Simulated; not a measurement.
# In2Se3 (P-1): equation of state

How stiff is In2Se3 in PBEsol, and what volume does it want? The cell is scaled to several volumes.

All numbers are computed with an electronic-structure code; they aren't measurements. Logs are shortened: lines on timing, memory, paths and dates and some standing lists are left out, and cuts for length are marked.

## 1. The crystal as given

The typed cell holds 5 atoms: a = 3.975 Å, b = 3.976 Å, c = 9.864 Å, α = 89.81°, β = 89.90°, γ = 60.03°.

The cell comes from a database or a generator and needn't be the stable form of this composition.

## 2. Equation of state, PBEsol

Potentials or basis: all-electron LAPW, scalar-relativistic.

No new run: the results of the series are fitted here.

Results:

| Property | Result |
| --- | --- |
| Equilibrium volume | 26.56 Å³/atom |
| Bulk modulus at fixed shape and positions | 62 GPa |
| Pressure derivative of the bulk modulus | 4.8 |

Energy against volume, from the lowest point:
```tsv
volume (Å³/atom)	energy (meV/atom)
25.390	10.76
25.930	2.95
26.470	0.00
27.011	1.37
27.551	6.58
28.091	15.21
28.631	26.88
```

Caveat: the cell was scaled at fixed shape and fractional positions, which overstates the stiffness of a crystal with free parameters, most of all of layers and chains.

The PBEsol equation of state behind this (5 atoms in its input) took 7.6 min (wall time) on 4 threads of Intel Xeon Platinum 8488C (Sapphire Rapids). The host was shared, so the time is rough. The program was a development build.
